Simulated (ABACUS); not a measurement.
# GaAs (F-43m) in ABACUS: further runs, part 2 of 2

ABACUS 3.10.1. Earlier steps stand in the parts before.

### Step 3. Band structure, TASK

INPUT reads:

```
INPUT_PARAMETERS
suffix              GaAs
calculation         nscf
basis_type          pw
pseudo_dir          ./
symmetry            -1
dft_functional      MGGA_X_TASK+LDA_C_PW
ecutwfc             97.0
pseudo_rcut         10
nspin               1
nbands              19
ks_solver           dav
smearing_method     fd
smearing_sigma      0.00367493
scf_thr             1e-08
scf_nmax            100
mixing_type         broyden
mixing_beta         0.7
mixing_tau          1
init_chg            file
pw_diag_thr         1e-07
out_band            1
kpar                4
```

STRU reads:

```
ATOMIC_SPECIES
As 74.9216 As_ONCV_PBE-1.2.upf
Ga 69.7230 Ga_ONCV_PBE-1.2.upf

LATTICE_CONSTANT
1.8897261246

LATTICE_VECTORS
0.0000000000 2.8268500000 2.8268500000
2.8268500000 0.0000000000 2.8268500000
2.8268500000 2.8268500000 0.0000000000

ATOMIC_POSITIONS
Cartesian

As
0.0
1
4.2402750000 4.2402750000 4.2402750000 1 1 1

Ga
0.0
1
0.0000000000 0.0000000000 0.0000000000 1 1 1
```

KPT reads:

```
K_POINTS
12
Line
0.00000000 0.00000000 0.00000000 10 // G
0.50000000 0.00000000 0.50000000 10 // X
0.50000000 0.25000000 0.75000000 10 // W
0.37500000 0.37500000 0.75000000 10 // K
0.00000000 0.00000000 0.00000000 10 // G
0.50000000 0.50000000 0.50000000 10 // L
0.62500000 0.25000000 0.62500000 10 // U
0.50000000 0.25000000 0.75000000 10 // W
0.50000000 0.50000000 0.50000000 10 // L
0.37500000 0.37500000 0.75000000 1 // K
0.62500000 0.25000000 0.62500000 10 // U
0.50000000 0.00000000 0.50000000 1 // X
```

Potentials or basis: SG15 ONCV 1.2 PBE, plane waves.

On the command line:

```
OMP_NUM_THREADS=1 mpirun -np 4 abacus > log
```

It converged, with:

* Band gap along the path: 0.41 eV, direct

Levels at the corners of the path, in eV from the Fermi level:
```csv
point,band 6,band 7,band 8,band 9,band 10,band 11,band 12,band 13
Γ,-14.03,-0.23,-0.23,-0.23,0.18,3.89,3.89,3.89
X,-12.42,-9.21,-3.94,-3.94,1.82,2.09,12.15,12.15
W,-12.30,-9.05,-4.83,-4.67,5.02,6.29,6.44,7.58
K,-12.42,-9.01,-5.26,-3.38,2.35,5.58,9.57,9.61
Γ,-14.03,-0.23,-0.23,-0.23,0.18,3.89,3.89,3.89
L,-13.14,-8.88,-1.90,-1.90,0.84,5.38,5.38,10.38
U,-12.42,-9.01,-5.26,-3.38,2.35,5.58,9.57,9.61
W,-12.30,-9.05,-4.83,-4.67,5.02,6.29,6.44,7.58
L,-13.14,-8.88,-1.90,-1.90,0.84,5.38,5.38,10.38
K,-12.42,-9.01,-5.26,-3.38,2.35,5.58,9.57,9.61
U,-12.42,-9.01,-5.26,-3.38,2.35,5.58,9.57,9.61
X,-12.42,-9.21,-3.94,-3.94,1.82,2.09,12.15,12.15
```

Caveat: the density is read from an earlier self-consistent run, whose mesh may be coarse; the potentials were made for another functional, which shifts forces and pressure.

### Step 4. Equation of state, TASK, 21.23 Å³/atom (volume scaled by 0.94)

run_abacus.py reads:

```python
"""ABACUS run from a structure file: ASE reads it, the script writes STRU, KPT and INPUT."""
import re
import subprocess
from ase.io import read
from ase.units import Bohr

atoms = read("GaAs.cif")
atoms = atoms[(-atoms.numbers).argsort(kind="stable")]  # ABACUS lists atoms element by element
pseudo = {'As': 'As_ONCV_PBE-1.2.upf', 'Ga': 'Ga_ONCV_PBE-1.2.upf'}
orbital = {}
magmoms = None
kmesh = [5, 5, 5]
params = {
    'suffix': 'GaAs',
    'calculation': 'scf',
    'basis_type': 'pw',
    'pseudo_dir': './',
    'symmetry': 1,
    'dft_functional': 'MGGA_X_TASK+LDA_C_PW',
    'ecutwfc': 97,
    'pseudo_rcut': 10,
    'nspin': 1,
    'nbands': 13,
    'ks_solver': 'dav',
    'smearing_method': 'fd',
    'smearing_sigma': 0.00367493,
    'scf_thr': 1e-08,
    'scf_nmax': 100,
    'mixing_type': 'broyden',
    'mixing_beta': 0.7,
    'cal_force': 1,
    'cal_stress': 1,
    'mixing_tau': 1,
    'kpar': 4,
}

symbols = atoms.get_chemical_symbols()
elements = list(dict.fromkeys(symbols))
lines = ["ATOMIC_SPECIES"] + [f"{e} {atoms.get_masses()[symbols.index(e)]:.4f} {pseudo[e]}" for e in elements]
if orbital:
    lines += ["", "NUMERICAL_ORBITAL"] + [orbital[e] for e in elements]
lines += ["", "LATTICE_CONSTANT", f"{1 / Bohr:.10f}", "", "LATTICE_VECTORS"]
lines += [" ".join(f"{x:.10f}" for x in v) for v in atoms.cell]
lines += ["", "ATOMIC_POSITIONS", "Direct"]
for e in elements:
    lines += ["", e, "0.0", str(symbols.count(e))]
    for i, p in enumerate(atoms.get_scaled_positions(wrap=False)):
        if symbols[i] == e:
            mag = "" if magmoms is None else " mag " + " ".join(str(x) for x in (magmoms[i] if isinstance(magmoms[i], list) else [magmoms[i]]))
            lines.append(" ".join(f"{x:.10f}" for x in p) + " 1 1 1" + mag)
open("STRU", "w").write("\n".join(lines) + "\n")
open("KPT", "w").write("K_POINTS\n0\nGamma\n%d %d %d 0 0 0\n" % tuple(kmesh))
open("INPUT", "w").write("INPUT_PARAMETERS\n" + "".join(f"{k:<20s}{v}\n" for k, v in params.items()))

done = subprocess.run(['mpirun', '-np', '4', 'abacus'])
if done.returncode:
    raise SystemExit(done.returncode)
log = open("OUT.GaAs/running_scf.log").read()
print("final energy (eV):", re.findall(r"FINAL_ETOT_IS (\S+)", log))
```

GaAs.cif reads:

```cif
data_GaAs
_cell_length_a 3.91615957
_cell_length_b 3.91615957
_cell_length_c 3.91615957
_cell_angle_alpha 60.00000000
_cell_angle_beta 60.00000000
_cell_angle_gamma 60.00000000
_space_group_name_H-M_alt 'P1'
_space_group_name_Hall 'P 1'
_space_group_IT_number 1
loop_
_space_group_symop_operation_xyz
'x,y,z'
loop_
_atom_site_label
_atom_site_type_symbol
_atom_site_symmetry_multiplicity
_atom_site_Wyckoff_symbol
_atom_site_fract_x
_atom_site_fract_y
_atom_site_fract_z
_atom_site_occupancy
As1 As 1 a 0.7500000000 0.7500000000 0.7500000000 1
Ga1 Ga 1 a 0.0000000000 0.0000000000 0.0000000000 1
```

On the command line:

```
OMP_NUM_THREADS=1 python run_abacus.py > log
```

Results (log left out):

* Free energy: -1902.7592 eV
* Pressure: 228.0 GPa
* Band gap on the k mesh: 0.95 eV, direct

Caveat: the potentials were made for another functional, which shifts forces and pressure; an odd mesh through Γ misses points on the zone boundary, where band edges often lie.

### Step 5. Equation of state, TASK, 22.14 Å³/atom (volume scaled by 0.98)

run_abacus.py is that of step 4.

Changes to GaAs.cif since step 4:

```diff
@@ -1,5 +1,5 @@
 data_GaAs
-_cell_length_a 3.91615957
-_cell_length_b 3.91615957
-_cell_length_c 3.91615957
+_cell_length_a 3.97093813
+_cell_length_b 3.97093813
+_cell_length_c 3.97093813
 _cell_angle_alpha 60.00000000
```

On the command line:

```
OMP_NUM_THREADS=1 python run_abacus.py > log
```

The run converged. Its results:

```
Free energy            : -1902.8639 eV
Pressure               : 212.6 GPa
Band gap on the k mesh : 0.59 eV, direct
```

Caveat: the potentials were made for another functional, which shifts forces and pressure.

### Step 6. Equation of state, TASK, 23.04 Å³/atom (volume scaled by 1.02)

run_abacus.py is that of step 5.

Changes to GaAs.cif since step 5:

```diff
@@ -1,5 +1,5 @@
 data_GaAs
-_cell_length_a 3.97093813
-_cell_length_b 3.97093813
-_cell_length_c 3.97093813
+_cell_length_a 4.02424568
+_cell_length_b 4.02424568
+_cell_length_c 4.02424568
 _cell_angle_alpha 60.00000000
```

Potentials or basis: SG15 ONCV 1.2 PBE, plane waves.

On the command line:

```
OMP_NUM_THREADS=1 python run_abacus.py > log
```

The run converged. Its results:

| Quantity | Value |
| --- | --- |
| Free energy | -1902.9278 eV |
| Pressure | 199.3 GPa |
| Band gap on the k mesh | 0.24 eV, direct |

Caveat: the potentials were made for another functional, which shifts forces and pressure.

### Step 7. Equation of state, TASK, 23.94 Å³/atom (volume scaled by 1.06)

run_abacus.py is that of step 6.

Changes to GaAs.cif since step 6:

```diff
@@ -1,5 +1,5 @@
 data_GaAs
-_cell_length_a 4.02424568
-_cell_length_b 4.02424568
-_cell_length_c 4.02424568
+_cell_length_a 4.07617715
+_cell_length_b 4.07617715
+_cell_length_c 4.07617715
 _cell_angle_alpha 60.00000000
```

On the command line:

```
OMP_NUM_THREADS=1 python run_abacus.py > log
```

Results (log left out):

```yaml
Free_energy: -1902.9582 eV
Pressure: 188.0 GPa
Band_gap_on_the_k_mesh: none (metal or under the smearing width)
```

Caveat: the k mesh is coarse (spacing up to 0.38 Å⁻¹), so the values aren't converged; the potentials were made for another functional, which shifts forces and pressure.

### Step 8. Equation of state, TASK

Potentials or basis: SG15 ONCV 1.2 PBE, plane waves.

No new run: the results of the series are fitted here.

What came out:

```yaml
Equilibrium_volume: "24.49 Å³/atom (rough: see the caveat)"
Bulk_modulus: 59 GPa (rough)
```

Energy against volume, from the lowest point:
```
volume (Å³/atom)  energy (meV/atom)
          21.234              99.49
          22.138              47.14
          23.041              15.19
          23.945               0.00
```

Caveat: the k mesh is coarse (spacing up to 0.38 Å⁻¹), so the values aren't converged; the minimum lies near or beyond the end of the volumes run; the potentials were made for another functional, which shifts forces and pressure.

### Step 9. Against experiment

Step 3. A measured gap of GaAs is 1.418 eV (direct; 300 K; “Evidence of valence band perturbations in GaAsN/GaAs(001): A combined variable-angle spectroscopic ellipsometry and modulated photoreflectance investigation”, 2008, arxiv:0805.2212); the calculated 0.41 eV misses it by -1.00 eV. So large a miss can be the level of theory's own, or it may mean another phase, state or a wrong row. 3 values of this kind are on record (1.412 to 1.51 eV); this one was drawn at random among those near their median, those with a stated uncertainty first. Spin-orbit coupling on As, Ga is left out. The value is that of TASK, without temperature or zero-point motion.
